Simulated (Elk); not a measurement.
Zn: interstitial charge against volume per atom

All-electron APW+lo DFT of a crystal at fixed atoms; charges and moments inside the muffin-tin spheres and between them, moments signed along the start. The results are calculated, by Elk 11.2.3 patched.

Cell of the first row (space group C2/m, No. 12):
```
Zn
1.0
      2.2219    -1.2818     0.0000
      2.2219     1.2818     0.0000
     -1.5592     0.0000     7.1514
Zn
3
Direct
  0.00000 0.00000 0.00000
  0.22198 0.22198 0.66550
  0.77802 0.77802 0.33450
```

Settings of every row: method all-electron APW+lo; functional PBE; relativity scalar; k mesh 14x14x5; filling fermi-dirac; smearing width 0.0272 eV; radius times cutoff 8; density cutoff 16 1/bohr; wave l max 10; potential l max 7; inner l max 3; radial mesh scale 2; empty states per atom 8; radial step 4; loop limit 120; point nuclei yes; added local orbitals none.

Atom:
```
element  start moment (sign of the seed field)  sphere radius (Å)
     Zn                                      0             1.2012
     Zn                                      0             1.2012
     Zn                                      0             1.2012
```

Limits: the cell comes from a prototype or a list of computed structures and needn't be the stable phase.

```
row  volume per atom (Å³)  interstitial charge (electrons)
  1                13.578                           3.6995
  2                13.867                           3.7627
  3                14.156                           3.8215
  4                  14.3                           3.8494
  5                14.444                           3.8761
  6                14.589                           3.9020
  7                14.733                                ?
  8                15.022                           3.9744
  9                15.311                           4.0188
```

Question: what interstitial charge should row 7 give?

Worked fit of interstitial charge. Take t = volume per atom − 14, in Å³. The shown rows have t = -0.422, -0.133, 0.156, 0.3, 0.444, 0.589, 1.022, 1.311. Least squares give interstitial charge = 3.78998 + 0.204125 × t − 0.022766 × t² electrons; a straight line predicts inner rows, each left out in turn, worse (root mean square 0.0056 against 0.00037 electrons). The rows lie off it by -0.0003, 0.0003, 0.0002, 0.0002, 0.0000, -0.0003, -0.0004, 0.0003, a smooth pattern that one more power would take up: the form is only approximate. The withheld row has t = 0.733, so the fit gives 3.78998 + 0.204125 × (0.733) − 0.022766 × (0.733)² = 3.9274 electrons.

The calculation gave 3.9270 electrons. The fit lies 0.0004 electrons (0.13 % of the column's range) above it; its largest miss of a shown row is 0.0004 electrons.

Cost: 9 timed runs behind this (inputs of 3 atoms) needed 2.5 to 4.6 min of wall time each (median 2.6 min), on one thread of Intel Xeon 6975P-C (Granite Rapids) or Intel Xeon Platinum 8488C (Sapphire Rapids). Launch command: `OMP_NUM_THREADS=1 elk`. The hosts were shared with other jobs.
